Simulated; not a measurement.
## CsCl: where the heat goes in a short trajectory

All numbers below come from an electronic-structure code, DFT PBE, scalar-relativistic, plane waves, PAW. Cutoff 420 eV, Γ-centred 1×1×1 k-points, Fermi–Dirac smearing of 0.1 eV. The mesh is coarse. No spin polarisation.

16 atoms start on the lattice sites below (V = 583.1 Å³, 1.04 times the source cell's; static pressure 1.05 GPa, largest force component 0.00 eV/Å) with velocities drawn for 1200 K; Langevin thermostat aiming at the same temperature, at which the real crystal may have melted, fixed cell, 108 steps of 3 fs.

```xyz
16
Lattice="0.0000 0.0000 -8.3545 0.0000 -8.3545 0.0000 -8.3545 0.0000 0.0000" Properties=species:S:1:pos:R:3 pbc="T T T"
Cs   -4.1773   -4.1773   -4.1773
Cs   -4.1773   -4.1773    0.0000
Cs   -4.1773    0.0000   -4.1773
Cs   -4.1773    0.0000    0.0000
Cs    0.0000   -4.1773   -4.1773
Cs    0.0000   -4.1773    0.0000
Cs    0.0000    0.0000   -4.1773
Cs    0.0000    0.0000    0.0000
Cl   -2.0886   -2.0886   -2.0886
Cl   -2.0886   -2.0886   -6.2659
Cl   -2.0886   -6.2659   -2.0886
Cl   -2.0886   -6.2659   -6.2659
Cl   -6.2659   -2.0886   -2.0886
Cl   -6.2659   -2.0886   -6.2659
Cl   -6.2659   -6.2659   -2.0886
Cl   -6.2659   -6.2659   -6.2659
```

```csv
t (fs),T (K),kinetic energy (meV/atom),potential energy over the first frame (meV/atom),P with the kinetic part (GPa)
0.0,1125,145.4,0.0,1.48
21.0,1243,160.7,15.9,1.75
42.0,714,92.2,50.6,2.05
63.0,415,53.7,85.1,2.46
84.0,529,68.4,86.8,2.57
105.0,770,99.5,75.6,2.50
126.0,904,116.9,79.4,2.67
147.0,725,93.7,96.5,2.96
168.0,655,84.7,110.2,3.25
189.0,690,89.2,94.3,3.09
210.0,912,117.9,74.6,2.75
231.0,987,127.6,73.1,2.60
252.0,841,108.7,76.4,2.55
273.0,765,98.8,85.6,2.66
294.0,1104,142.7,86.1,2.90
315.0,1215,157.0,83.9,3.03
```

T counts 3N degrees of freedom. Means over every step of the second half, not only the rows shown: T = 890 K, kinetic energy 115.1 meV/atom, potential energy 85.2 meV/atom, P = 2.84 GPa.

Question: Does the potential energy follow equipartition for harmonic vibrations?

Answer: In a harmonic crystal each vibration holds as much potential as kinetic energy on average; T is counted on all 3N degrees of freedom here, and the thermostat also drives the centre of mass, which has no potential energy, so the share is (N − 1)/N of the kinetic energy, 107.9 meV/atom. The run has 85.2, a ratio of 0.79. The deficit can mean that slow modes haven't yet taken up their share, that the thermostat is still feeding kinetic energy, or that the atoms found a lower arrangement than the start. So short a run gives a rough mean. T is still well under the temperature that the thermostat aims for.

Question: Split the rise of pressure into the kinetic part and the rest. Can a thermal Grüneisen parameter be estimated?

Answer: The program counts the kinetic part as N k_B T/V = 0.34 GPa. The pressure lies 1.79 GPa over the static one in all, so the forces add 1.45 GPa. For a harmonic mode with ω ∝ V^(−γ) and an amplitude that scales with the cell, the forces add (2γ − 2/3)U/V, which needs no equipartition; when U equals the kinetic energy K, this and the kinetic part 2K/(3V) sum to the Mie–Grüneisen γE_th/V. With U = N × 85.2 meV, γ = 1/3 + V ΔP_forces/(2U) = 2.27, for harmonic vibrations a mean over the modes weighted by their potential energy, for uniform scaling of the cell (in a layered or otherwise anisotropic crystal this differs from γ under hydrostatic pressure). Most solids fall between 1 and 3, and tetrahedral, framework and layered ones often lower; anharmonic motion and pressure swings in a cell of 16 atoms make this value uncertain by tenths or more.

Cost: 1 run of about 4.9 core-minutes (earlier runs that led there not counted), on Arm Neoverse V2 (shared hosts).